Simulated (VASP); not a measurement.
## SrTe: single point with PBEsol

SrTe:

```
Sr Te
1.0
     4.08792    0.00000    0.00000
     0.00000    4.08792    0.00000
     0.00000    0.00000    4.08792
Sr Te
1 1
Direct
  0.00000 0.00000 0.87769
  0.50000 0.50000 0.50000
```

The cell comes from a database or a generator and needn't be the stable form of this composition.

The cell isn't the ideal one: all Sr atoms moved -0.500 Å, as atom 1 along Cartesian [0 0 1].

```json
{"Program": "VASP 6.6.1", "Task": "single point", "Functional": "PBEsol", "Potentials or basis": "VASP PAW PBE potentials, release 64 (Sr_sv, Te)", "Cutoff": "520 eV", "k mesh": "8 × 8 × 8", "Occupations": "gaussian, width 0.03 eV", "Spin": "no spin polarisation"}
```

- Pressure: 0.3 GPa
- Largest force: 0.522 eV/Å
- Band gap on the k mesh: 0.67 eV, direct

Forces in eV/Å, atoms in the order of the input:
```
Sr   0.000  0.000  0.522
Te   0.000  0.000 -0.522
```

Stress tensor (GPa, compression positive):
```
0.32 0.00 0.00
0.00 0.32 0.00
0.00 0.00 0.13
```

Levels at points of the mesh, in eV from the valence-band top:
| k point | band 5 | band 6 | band 7 | band 8 | band 9 | band 10 | band 11 | band 12 |
| --- | --- | --- | --- | --- | --- | --- | --- | --- |
| (0.00, 0.00, 0.00) | -10.93 | -1.04 | -0.64 | -0.64 | 0.96 | 1.68 | 2.07 | 4.68 |
| (0.50, 0.00, 0.00) | -10.23 | -4.12 | -0.99 | -0.51 | 1.83 | 3.39 | 4.54 | 5.05 |
| (0.00, 0.00, 0.50) | -10.30 | -4.04 | -0.80 | -0.80 | 1.78 | 4.33 | 4.99 | 5.37 |
| (0.50, 0.50, 0.00) | -10.13 | -2.84 | -2.84 | 0.00 | 0.67 | 3.39 | 3.39 | 3.69 |
| (0.00, 0.50, 0.50) | -10.03 | -2.93 | -2.79 | -0.25 | 0.72 | 3.05 | 3.29 | 3.80 |
| (0.50, 0.50, 0.50) | -9.67 | -3.06 | -3.06 | -2.98 | 3.15 | 3.15 | 3.57 | 6.39 |

It took 55 s on 1 thread of Intel(R) Xeon(R) Platinum 8488C (Sapphire Rapids), on a shared host, peak memory 0.22 GiB.

Caveat: the PAW data sets were made with another functional, which shifts forces and pressure a little; spin-orbit coupling is left out, which moves the levels of the heavy elements. A k mesh can miss the band edges.
